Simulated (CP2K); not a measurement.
The system is YB2.

```xyz
3
Lattice="3.3042 0.0000 0.0000 -1.6521 2.8615 0.0000 0.0000 0.0000 3.8465" Properties=species:S:1:pos:R:3 pbc="T T T"
Y     0.0000    0.0000    0.0000
B     1.6521    0.9538    1.9232
B     0.0000    1.9077    1.9232
```

| Property | Result |
| --- | --- |
| Program | CP2K 2026.2 |
| Task | single point |
| Functional | PBE |
| Potentials or basis | POTENTIAL_UZH Y GTH-PBE-q11, B GTH-PBE-q3; TZVP-MOLOPT-PBE-GTH basis |
| Density cutoff | 6123 eV |
| k mesh | 9 × 9 × 7 |
| Occupations | fermi-dirac, width 0.05 eV |
| Spin | no spin polarisation |

On this cell: pressure -0.2 GPa; largest force under 0.003 eV/Å; band gap on the k mesh none (metal or under the smearing width).

The same run follows on a disturbed copy (atoms moved at random, drawn with an rms of 0.05 Å):

```
Y B
1.0
     3.30420    0.00000    0.00000
    -1.65210    2.86152    0.00000
     0.00000    0.00000    3.84650
Y B
1 2
Direct
  0.99729 0.00089 0.00376
  0.67325 0.34569 0.48868
  0.33259 0.65798 0.49498
```

Problem. What does the disturbed cell give?

Solution. The energy (extrapolated to zero smearing) moves by +8.7 meV/atom; pressure 0.2 GPa; largest force 0.562 eV/Å; band gap on the k mesh none (metal or under the smearing width).

Forces on the atoms (eV/Å):
```
Y    0.131  0.024 -0.396
B    0.023 -0.426  0.366
B   -0.154  0.402  0.030
```

Stress tensor (GPa, compression positive):
```
-2.32  0.23 -0.12
 0.23  1.23 -0.06
-0.12 -0.06  1.55
```

Caveats: the basis of atomic orbitals isn't converged, which shifts pressures, moduli and gaps.

Timing: of two timed runs behind this (PBE single point; inputs of 3 atoms), the shorter took 2.4 min of wall time and the longer 3 min, on one thread of Intel Xeon Platinum 8488C (Sapphire Rapids). Launch command: `OMP_NUM_THREADS=1 cp2k.psmp -i yb2_scf.inp -o yb2_scf.out`. The hosts were shared with other jobs, which can slow a run.
